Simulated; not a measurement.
CaO: what 7 defects on Ca sites do to their neighbours

Host: CaO (rock salt type, Fm-3m), a cell from the COD. Each run holds one defect in a supercell and relaxes the ions at the host's lattice; DFT with the program (plane waves and PAW, scalar-relativistic, PBE). Charged cells have a uniform background.

| defect | cell charge | atoms in the cell | neighbours in the host (Å) | after relaxing (Å) | change (%) | gap on the mesh (eV) | absolute moment (μB) |
| --- | --- | --- | --- | --- | --- | --- | --- |
| vacancy | -2 | 53 | 6 O at 2.41 | 2.58 | +7.3 | 3.7 | run without spin |
| K for Ca | -1 | 54 | 6 O at 2.41 | 2.56 | +6.5 | 3.6 | run without spin |
| Cd for Ca | 0 | 54 | 6 O at 2.41 | ? | ? | ? | run without spin |
| Sb for Ca | +1 | 54 | 6 O at 2.41 | 2.38 | -1.1 | 2.8 | run without spin |
| Cs for Ca | -1 | 54 | 6 O at 2.41 | 2.67 | +10.9 | 3.1 | run without spin |
| La for Ca | +1 | 54 | 6 O at 2.41 | 2.42 | +0.4 | 3.6 | run without spin |
| Gd for Ca | +1 | 54 | 6 O at 2.41 | 2.35 | -2.5 | 3.4 | 7.0 |

Problem. Estimate the withheld values for Cd for Ca.

Solution. after relaxing (Å): 2.43; change (%): +1.1; gap on the mesh (eV): 3.8. The neighbours move outwards for vacancy (-2), K for Ca (-1), Cd for Ca and Cs for Ca (-1). They move inwards for Sb for Ca (+1) and Gd for Ca (+1). The widest shell is that of Cs for Ca (-1) (+10.9 %), the tightest that of Gd for Ca (+1) (-2.5 %). Over the substituted atoms the rank correlation of the mean distance with the covalent radius of the new atom is 0.60; the charge of the cells differs too.

A straight line through the other 5 rows, mean distance = 1.967 + 0.257 × covalent radius (rms miss 0.09 Å), gives 2.34 Å for covalent radius = 1.44, inside the range of the rows; the run gives 2.43 Å, no farther from the line than the rows themselves.

The perfect cells hold 54 atoms, so the defects feel their images. The open d or f shell of Gd is treated in PBE without a Hubbard term. The atoms started on their sites, so minima off the site may be missed. Runs in which the defect rebuilt its surroundings (a neighbour moved by more than 0.75 Å, or the shell split) are left out, so the table shows the tamer cases.

Time and hardware: 7 timed runs behind this (inputs of 53 to 54 atoms) took 72 s to 4.4 min of wall time each (median 3 min), on 1 to 4 threads of various Arm Neoverse and Intel Xeon processors. Launch command of the longest: `dft run input.yaml --threads 1 --pin off --max-ram 3072MiB --backend cpu --events-out ev --progress --plain --runs-dir out`. The machines were shared with other jobs. The program was a development build.
